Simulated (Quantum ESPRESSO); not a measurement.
# HfN (Fm-3m) in Quantum ESPRESSO: a series of runs

Aim: see how the results for HfN move with the level of theory and the settings. Levels: PBE, PBEsol. Tasks: phonon dispersion.

Program: Quantum ESPRESSO 7.5. These are calculated values, not measurements. Logs are shortened: lines on timing, memory, paths and dates and some standing lists are left out, and cuts for length are marked.

**1. The crystal as given**

Symmetry: Fm-3m, No. 225, cubic system. Conventional cell: a = 4.512 Å, b = 4.512 Å, c = 4.512 Å, α = 90.00°, β = 90.00°, γ = 90.00°. Around Hf (site symmetry m-3m) lie 6 N at 2.26 Å. N (site symmetry m-3m) is surrounded by 6 Hf at 2.26 Å.

**2. Phonon dispersion, PBE**

pw.in reads:

```
&CONTROL
  calculation = 'scf'
  prefix = 'pwscf'
  outdir = './tmp'
  pseudo_dir = './pseudo'
  tprnfor = .true.
  tstress = .true.
  disk_io = 'low'
/
&SYSTEM
  ibrav = 0
  A = 3.1904658
  nat = 2
  ntyp = 2
  ecutwfc = 45
  ecutrho = 360
  nbnd = 15
  occupations = 'smearing'
  smearing = 'mv'
  degauss = 0.01469973
/
&ELECTRONS
  conv_thr = 4d-10
  electron_maxstep = 120
  mixing_beta = 0.5
/
ATOMIC_SPECIES
Hf   178.4900 hf_pbe_v1.uspp.F.UPF
N     14.0070 n_pbe_v1.2.uspp.F.UPF
CELL_PARAMETERS alat
   0.0000000000    0.7071067805    0.7071067805
   0.7071067805    0.0000000000    0.7071067805
   0.7071067805    0.7071067805    0.0000000000
ATOMIC_POSITIONS alat
Hf     0.0000000000    0.0000000000    0.0000000000
N      0.7071067805    0.7071067805    0.7071067805
K_POINTS automatic
10 10 10 0 0 0
```

relax.in reads:

```
&CONTROL
  calculation = 'vc-relax'
  prefix = 'pwscf'
  outdir = './tmp'
  pseudo_dir = './pseudo'
  tprnfor = .true.
  tstress = .true.
  disk_io = 'low'
  nstep = 40
  forc_conv_thr = 0.0001
  etot_conv_thr = 1d-06
/
&SYSTEM
  ibrav = 0
  A = 3.1904658
  nat = 2
  ntyp = 2
  ecutwfc = 45
  ecutrho = 360
  nbnd = 15
  occupations = 'smearing'
  smearing = 'mv'
  degauss = 0.01469973
/
&ELECTRONS
  conv_thr = 4d-10
  electron_maxstep = 120
  mixing_beta = 0.5
/
&IONS
  ion_dynamics = 'bfgs'
/
&CELL
  cell_dynamics = 'bfgs'
  press = 0
  press_conv_thr = 0.2
/
ATOMIC_SPECIES
Hf   178.4900 hf_pbe_v1.uspp.F.UPF
N     14.0070 n_pbe_v1.2.uspp.F.UPF
CELL_PARAMETERS alat
   0.0000000000    0.7071067805    0.7071067805
   0.7071067805    0.0000000000    0.7071067805
   0.7071067805    0.7071067805    0.0000000000
ATOMIC_POSITIONS alat
Hf     0.0000000000    0.0000000000    0.0000000000
N      0.7071067805    0.7071067805    0.7071067805
K_POINTS automatic
10 10 10 0 0 0
```

scf2.in reads:

```
&CONTROL
  calculation = 'scf'
  prefix = 'pwscf'
  outdir = './tmp'
  pseudo_dir = './pseudo'
  tprnfor = .true.
  tstress = .true.
  disk_io = 'low'
/
&SYSTEM
  ibrav = 0
  A = 3.21180614
  nat = 2
  ntyp = 2
  ecutwfc = 45
  ecutrho = 360
  nbnd = 15
  occupations = 'smearing'
  smearing = 'mv'
  degauss = 0.01469973
/
&ELECTRONS
  conv_thr = 1d-13
  electron_maxstep = 120
  mixing_beta = 0.5
  startingpot = 'file'
  startingwfc = 'file'
/
ATOMIC_SPECIES
Hf   178.4900 hf_pbe_v1.uspp.F.UPF
N     14.0070 n_pbe_v1.2.uspp.F.UPF
CELL_PARAMETERS alat
   0.0000000000    0.7071067821    0.7071067821
   0.7071067821    0.0000000000    0.7071067821
   0.7071067821    0.7071067821    0.0000000000
ATOMIC_POSITIONS alat
Hf     0.0000000000    0.0000000000    0.0000000000
N      0.7071067821    0.7071067821    0.7071067821
K_POINTS automatic
10 10 10 0 0 0
```

ph.in reads:

```
phonon_bands of HfN
&INPUTPH
  prefix = 'pwscf'
  outdir = './tmp'
  tr2_ph = 1d-18
  fildyn = 'dyn'
  niter_ph = 90
  alpha_mix(1) = 0.4
  ldisp = .true.
  nq1 = 2
  nq2 = 2
  nq3 = 2
/
```

q2r.in reads:

```
&INPUT
  fildyn = 'dyn'
  zasr = 'crystal'
  flfrc = 'fc'
/
```

matdyn.in reads:

```
&INPUT
  asr = 'crystal'
  flfrc = 'fc'
  flfrq = 'freq'
  q_in_cryst_coord = .true.
  flvec = ' '
/
80
 0.0000000000  0.0000000000  0.0000000000
 0.0454545455  0.0000000000  0.0454545455
 0.0909090909  0.0000000000  0.0909090909
 0.1363636364  0.0000000000  0.1363636364
 0.1818181818  0.0000000000  0.1818181818
 0.2272727273  0.0000000000  0.2272727273
 0.2727272727  0.0000000000  0.2727272727
 0.3181818182  0.0000000000  0.3181818182
 0.3636363636  0.0000000000  0.3636363636
 0.4090909091  0.0000000000  0.4090909091
 0.4545454545  0.0000000000  0.4545454545
 0.5000000000  0.0000000000  0.5000000000
 0.5000000000  0.0500000000  0.5500000000
 0.5000000000  0.1000000000  0.6000000000
 0.5000000000  0.1500000000  0.6500000000
 0.5000000000  0.2000000000  0.7000000000
 0.5000000000  0.2500000000  0.7500000000
 0.4687500000  0.2812500000  0.7500000000
 0.4375000000  0.3125000000  0.7500000000
 0.4062500000  0.3437500000  0.7500000000
 0.3750000000  0.3750000000  0.7500000000
 0.3461538462  0.3461538462  0.6923076923
 0.3173076923  0.3173076923  0.6346153846
 0.2884615385  0.2884615385  0.5769230769
 0.2596153846  0.2596153846  0.5192307692
 0.2307692308  0.2307692308  0.4615384615
 0.2019230769  0.2019230769  0.4038461538
 0.1730769231  0.1730769231  0.3461538462
 0.1442307692  0.1442307692  0.2884615385
 0.1153846154  0.1153846154  0.2307692308
 0.0865384615  0.0865384615  0.1730769231
 0.0576923077  0.0576923077  0.1153846154
 0.0288461538  0.0288461538  0.0576923077
 0.0000000000  0.0000000000  0.0000000000
 0.0454545455  0.0454545455  0.0454545455
 0.0909090909  0.0909090909  0.0909090909
 0.1363636364  0.1363636364  0.1363636364
 0.1818181818  0.1818181818  0.1818181818
 0.2272727273  0.2272727273  0.2272727273
 0.2727272727  0.2727272727  0.2727272727
 0.3181818182  0.3181818182  0.3181818182
 0.3636363636  0.3636363636  0.3636363636
 0.4090909091  0.4090909091  0.4090909091
 0.4545454545  0.4545454545  0.4545454545
 0.5000000000  0.5000000000  0.5000000000
 0.5178571429  0.4642857143  0.5178571429
 0.5357142857  0.4285714286  0.5357142857
 0.5535714286  0.3928571429  0.5535714286
 0.5714285714  0.3571428571  0.5714285714
 0.5892857143  0.3214285714  0.5892857143
 0.6071428571  0.2857142857  0.6071428571
 0.6250000000  0.2500000000  0.6250000000
 0.5937500000  0.2500000000  0.6562500000
 0.5625000000  0.2500000000  0.6875000000
 0.5312500000  0.2500000000  0.7187500000
 0.5000000000  0.2500000000  0.7500000000
 0.5000000000  0.2750000000  0.7250000000
 0.5000000000  0.3000000000  0.7000000000
 0.5000000000  0.3250000000  0.6750000000
 0.5000000000  0.3500000000  0.6500000000
 0.5000000000  0.3750000000  0.6250000000
 0.5000000000  0.4000000000  0.6000000000
 0.5000000000  0.4250000000  0.5750000000
 0.5000000000  0.4500000000  0.5500000000
 0.5000000000  0.4750000000  0.5250000000
 0.5000000000  0.5000000000  0.5000000000
 0.4861111111  0.4861111111  0.5277777778
 0.4722222222  0.4722222222  0.5555555556
 0.4583333333  0.4583333333  0.5833333333
 0.4444444444  0.4444444444  0.6111111111
 0.4305555556  0.4305555556  0.6388888889
 0.4166666667  0.4166666667  0.6666666667
 0.4027777778  0.4027777778  0.6944444444
 0.3888888889  0.3888888889  0.7222222222
 0.3750000000  0.3750000000  0.7500000000
 0.6250000000  0.2500000000  0.6250000000
 0.5937500000  0.1875000000  0.5937500000
 0.5625000000  0.1250000000  0.5625000000
 0.5312500000  0.0625000000  0.5312500000
 0.5000000000  0.0000000000  0.5000000000
```

matdyn_dos.in reads:

```
&INPUT
  asr = 'crystal'
  flfrc = 'fc'
  dos = .true.
  fldos = 'phdos'
  nk1 = 15
  nk2 = 15
  nk3 = 15
  deltaE = 1
  flvec = ' '
  flfrq = ' '
/
```

matdyn_mesh.in reads:

```
&INPUT
  asr = 'crystal'
  flfrc = 'fc'
  flfrq = 'mesh'
  q_in_cryst_coord = .true.
  flvec = ' '
/
1000
 0.05000000  0.05000000  0.05000000
 0.05000000  0.05000000  0.15000000
 0.05000000  0.05000000  0.25000000
[... 997 further points of the even 10 x 10 x 10 mesh, shifted by half a step ...]
```

Potentials or basis: GBRV 1.5 PBE.

Command:

```console
> OMP_NUM_THREADS=1 pw.x -in pw.in > pw.out
> OMP_NUM_THREADS=1 pw.x -in relax.in > relax.out
> OMP_NUM_THREADS=1 pw.x -in scf2.in > scf2.out
> OMP_NUM_THREADS=1 ph.x -in ph.in > ph.out
> OMP_NUM_THREADS=1 q2r.x -in q2r.in > q2r.out
> OMP_NUM_THREADS=1 matdyn.x -in matdyn.in > matdyn.out
> OMP_NUM_THREADS=1 matdyn.x -in matdyn_dos.in > matdyn_dos.out
> OMP_NUM_THREADS=1 matdyn.x -in matdyn_mesh.in > matdyn_mesh.out
```

pw.out:

```text
This program is part of the open-source Quantum ESPRESSO suite
     for quantum simulation of materials; please cite
[... 9 lines left out ...]
     --------------------
     sticks:   dense  smooth     PW     G-vecs:    dense   smooth      PW
     Sum         913     451    151                17933     6303    1243

     Using Slab Decomposition

     bravais-lattice index     =            0
     lattice parameter (alat)  =       6.0291  a.u.
     unit-cell volume          =     154.9687 (a.u.)^3
     number of atoms/cell      =            2
     number of atomic types    =            2
     number of electrons       =        17.00
     number of Kohn-Sham states=           15
     kinetic-energy cutoff     =      45.0000  Ry
     charge density cutoff     =     360.0000  Ry
     scf convergence threshold =      4.0E-10
     mixing beta               =       0.5000
     number of iterations used =            8  plain     mixing
     Exchange-correlation= SLA  PW   PBE  PBE
                           (   1   4   3   4   0   0   0)

     celldm(1)=   6.029107  celldm(2)=   0.000000  celldm(3)=   0.000000
     celldm(4)=   0.000000  celldm(5)=   0.000000  celldm(6)=   0.000000

     crystal axes: (cart. coord. in units of alat)
               a(1) = (   0.000000   0.707107   0.707107 )
               a(2) = (   0.707107   0.000000   0.707107 )
               a(3) = (   0.707107   0.707107   0.000000 )

     reciprocal axes: (cart. coord. in units 2 pi/alat)
               b(1) = ( -0.707107  0.707107  0.707107 )
               b(2) = (  0.707107 -0.707107  0.707107 )
               b(3) = (  0.707107  0.707107 -0.707107 )

     PseudoPot. # 1 for Hf read from file:
     hf_pbe_v1.uspp.F.UPF
     Pseudo is Ultrasoft + core correction, Zval = 12.0
     Generated by new atomic code, or converted to UPF format
     Using radial grid of  921 points,  8 beta functions with:
                l(1) =   0
                l(2) =   0
                l(3) =   0
                l(4) =   1
                l(5) =   1
                l(6) =   2
                l(7) =   2
                l(8) =   3
     Q(r) pseudized with  6 coefficients,  rinner =    1.200   1.200   1.200
                                                       1.200   1.200   1.200
                                                       1.200

     PseudoPot. # 2 for N  read from file:
     n_pbe_v1.2.uspp.F.UPF
     Pseudo is Ultrasoft + core correction, Zval =  5.0
     Generated by new atomic code, or converted to UPF format
     Using radial grid of  729 points,  4 beta functions with:
                l(1) =   0
                l(2) =   0
                l(3) =   1
                l(4) =   1
     Q(r) pseudized with  8 coefficients,  rinner =    0.900   0.900   0.900

     atomic species   valence    mass     pseudopotential
     Hf               12.00   178.49000     Hf( 1.00)
     N                 5.00    14.00700     N ( 1.00)

     48 Sym. Ops., with inversion, found

   Cartesian axes

     site n.     atom                  positions (alat units)
         1        Hf     tau(   1) = (   0.0000000   0.0000000   0.0000000  )
         2        N      tau(   2) = (   0.7071068   0.7071068   0.7071068  )

     number of k points=    47  Marzari-Vanderbilt smearing, width (Ry)=  0.0147
                       cart. coord. in units 2pi/alat
        k(    1) = (   0.0000000   0.0000000   0.0000000), wk =   0.0020000
        k(    2) = (   0.0707107   0.0707107  -0.0707107), wk =   0.0160000
        k(    3) = (   0.1414214   0.1414214  -0.1414214), wk =   0.0160000
        k(    4) = (   0.2121320   0.2121320  -0.2121320), wk =   0.0160000
        k(    5) = (   0.2828427   0.2828427  -0.2828427), wk =   0.0160000
        k(    6) = (  -0.3535534  -0.3535534   0.3535534), wk =   0.0080000
[... 39 lines left out ...]
        k(   46) = (  -0.0707107  -0.3535534   0.6363961), wk =   0.0480000
        k(   47) = (  -0.7071068   0.2828427   0.0000000), wk =   0.0240000

     Dense  grid:    17933 G-vectors     FFT dimensions: (  40,  40,  40)

     Smooth grid:     6303 G-vectors     FFT dimensions: (  25,  25,  25)

     Initial potential from superposition of free atoms

     starting charge      15.0000, renormalised to      17.0000

     negative rho (up, down):  1.224E-01 0.000E+00
     Starting wfcs are   17 randomized atomic wfcs

     Self-consistent Calculation

     iteration #  1     ecut=    45.00 Ry     beta= 0.50
     Davidson diagonalization with overlap
     ethr =  1.00E-02,  avg # of iterations =  2.9

     negative rho (up, down):  1.124E-01 0.000E+00
[... 76 lines left out ...]
     iteration # 10     ecut=    45.00 Ry     beta= 0.50
     Davidson diagonalization with overlap
     ethr =  3.98E-11,  avg # of iterations =  1.9

     negative rho (up, down):  1.137E-01 0.000E+00

     End of self-consistent calculation

          k = 0.0000 0.0000 0.0000 (   749 PWs)   bands (ev):

   -43.6976 -12.1027 -12.1027 -12.1027   1.4467  15.9252  15.9252  15.9252
    18.6342  18.6342  18.6342  20.8131  20.9697  20.9697  28.4539

          k = 0.0707 0.0707-0.0707 (   803 PWs)   bands (ev):
[... 141 lines left out ...]
   -43.6153 -12.8215 -12.5768 -12.3646   2.9242  13.1356  13.4504  14.3270
    17.3824  23.3286  23.8449  24.9085  25.1761  27.4920  29.4793

          k =-0.7071 0.0000 0.0000 (   790 PWs)   bands (ev):

   -43.6146 -12.9114 -12.4172 -12.4172   2.5262  13.5374  15.1469  15.2581
    15.2581  23.1195  24.5623  24.5623  24.6367  27.0430  28.0291

          k = 0.2828 0.1414 0.0000 (   802 PWs)   bands (ev):

   -43.6637 -12.5453 -12.2498 -12.1616   2.6219  12.3741  14.1844  14.6018
    18.1509  20.9330  21.5547  21.8605  23.4552  26.1440  32.3998

          k = 0.3536 0.2121-0.0707 (   795 PWs)   bands (ev):
[... 51 lines left out ...]
   -43.6172 -12.7043 -12.7012 -12.3456   3.2654  12.2343  13.4213  13.6077
    19.2888  21.4183  23.8303  24.7588  25.9909  29.0941  30.8240

          k =-0.7071 0.1414 0.0000 (   782 PWs)   bands (ev):

   -43.6146 -12.8657 -12.4660 -12.4307   2.7289  13.4901  14.1354  14.2803
    16.8263  23.4827  23.7833  24.5680  25.2247  27.2299  28.8703

          k =-0.1414-0.4243 0.7071 (   776 PWs)   bands (ev):
[... 6 lines left out ...]
   -43.6165 -12.7414 -12.6249 -12.3977   3.2457  12.3762  13.4302  13.5270
    20.1603  20.2423  24.2907  24.7724  25.5433  29.5101  30.6835

          k =-0.7071 0.2828 0.0000 (   778 PWs)   bands (ev):

   -43.6145 -12.7447 -12.5921 -12.4525   3.0896  12.9802  13.4401  13.5906
    18.9317  21.2994  24.4280  24.5772  25.3212  28.9948  30.5490

     the Fermi energy is    19.0242 ev

!    total energy              =    -179.35701095 Ry
     estimated scf accuracy    <          5.4E-12 Ry
     smearing contrib. (-TS)   =      -0.00011145 Ry
     internal energy E=F+TS    =    -179.35689949 Ry

     The total energy is F=E-TS. E is the sum of the following terms:
     one-electron contribution =      -5.02095360 Ry
     hartree contribution      =      13.23578149 Ry
     xc contribution           =     -81.35985201 Ry
     ewald contribution        =    -106.21187537 Ry

     convergence has been achieved in  10 iterations

     negative rho (up, down):  1.137E-01 0.000E+00

     Forces acting on atoms (cartesian axes, Ry/au):

     atom    1 type  1   force =    -0.00000000    0.00000000   -0.00000000
     atom    2 type  2   force =     0.00000000    0.00000000   -0.00000000

     Total force =     0.000000     Total SCF correction =     0.000000

     Computing stress (Cartesian axis) and pressure

     negative rho (up, down):  1.137E-01 0.000E+00
          total   stress  (Ry/bohr**3)                   (kbar)     P=       56.32
   0.00038283  -0.00000000  -0.00000000           56.32       -0.00       -0.00
  -0.00000000   0.00038283  -0.00000000           -0.00       56.32       -0.00
  -0.00000000  -0.00000000   0.00038283           -0.00       -0.00       56.32

=------------------------------------------------------------------------------=
   JOB DONE.
=------------------------------------------------------------------------------=
```

It took 4.6 min on 1 thread of AMD EPYC 9R45 (Zen 5), shared host; peak memory 0.18 GiB.

Results:

| Quantity | Value |
| --- | --- |
| Free energy | -2440.2853 eV |
| Relaxed volume | 11.71 Å³/atom |
| Relaxed cell | a = 3.212 Å, b = 3.212 Å, c = 3.212 Å, α = 60.00°, β = 60.00°, γ = 60.00° |
| Space group after relaxing (to 0.05 Å) | Fm-3m (No. 225) |
| Pressure after relaxing | 0.0 GPa |
| Band gap on the k mesh | none (metal or under the smearing width) |
| Highest phonon frequency | 511 cm⁻¹ |
| Zero-point energy | 0.057 eV/atom |

Step by step:
| step | energy change (eV) | largest force (eV/Å) | pressure (GPa) | volume (Å³) |
| --- | --- | --- | --- | --- |
| 1 | 0.0000 | 0.0000 | 5.63 | 22.96 |
| 2 | -0.0066 | 0.0000 | -2.27 | 23.63 |
| 3 | -0.0080 | 0.0000 | -0.07 | 23.43 |
| 4 | -0.0080 | 0.0000 | 0.00 | 23.43 |

Final structure:
```xyz
2
Lattice="0.0000 2.2711 2.2711 2.2711 0.0000 2.2711 2.2711 2.2711 0.0000" Properties=species:S:1:pos:R:3 pbc="T T T"
Hf    0.0000    0.0000    0.0000
N     2.2711    2.2711    2.2711
```

Phonon frequencies in cm⁻¹ (negative: imaginary):
| q point | frequencies |
| --- | --- |
| (0.000, 0.000, 0.000) | 0 0 0 476 476 476 |
| (0.318, 0.000, 0.318) | 114 114 155 461 495 495 |
| (0.500, 0.150, 0.650) | 141 147 153 469 491 496 |
| (0.346, 0.346, 0.692) | 139 140 146 482 487 502 |
| (0.144, 0.144, 0.288) | 70 95 102 475 489 491 |
| (0.091, 0.091, 0.091) | 38 38 40 476 478 478 |
| (0.409, 0.409, 0.409) | 113 113 129 477 508 508 |
| (0.589, 0.321, 0.589) | 135 137 144 480 492 503 |
| (0.500, 0.275, 0.725) | 143 143 148 483 484 498 |
| (0.500, 0.450, 0.550) | 119 119 135 478 508 510 |
| (0.431, 0.431, 0.639) | 130 131 141 479 498 506 |
| (0.562, 0.125, 0.562) | 143 144 159 461 492 495 |

Phonon frequencies at the corners of the path (cm⁻¹, interpolated; i marks imaginary ones):
| point | frequencies |
| --- | --- |
| Γ | 0 0 0 476 476 476 |
| X | 143 143 164 455 493 493 |
| W | 144 144 149 484 484 497 |
| K | 141 145 148 474 489 500 |
| L | 116 116 134 477 511 511 |
| U | 141 145 148 474 489 500 |

Phonon states per cell in windows of 25 cm⁻¹ (negative: imaginary):
```csv
from (cm⁻¹),total,Hf,N
0,0.00,0.00,0.00
25,0.03,0.03,0.00
50,0.10,0.09,0.00
75,0.26,0.25,0.01
100,0.79,0.77,0.01
125,1.63,1.61,0.02
150,0.20,0.20,0.00
175,0.00,0.00,0.00
200,0.00,0.00,0.00
225,0.00,0.00,0.00
250,0.00,0.00,0.00
275,0.00,0.00,0.00
300,0.00,0.00,0.00
325,0.00,0.00,0.00
350,0.00,0.00,0.00
375,0.00,0.00,0.00
400,0.00,0.00,0.00
425,0.00,0.00,0.00
450,0.39,0.01,0.39
475,1.93,0.04,1.89
500,0.67,0.00,0.66
```

Harmonic thermodynamics per atom at this volume (zero-point energy 57.1 meV, Debye temperature from the second moment 664 K):
```
 T (K)  free energy (meV)  entropy (k_B)  heat capacity Cv (k_B)
    50               56.9           0.23                    0.58
   100               54.5           0.86                    1.21
   200               42.3           1.95                    1.98
298.15               21.9           2.83                    2.42
   500              -39.8           4.18                    2.76
   800             -166.4           5.52                    2.90
```

Caveat: the q mesh is small, so phonon branches between its points and thermal values are rough. The run has no spin-orbit coupling, so splittings on Hf are missing.

[end of part 1 of 2]
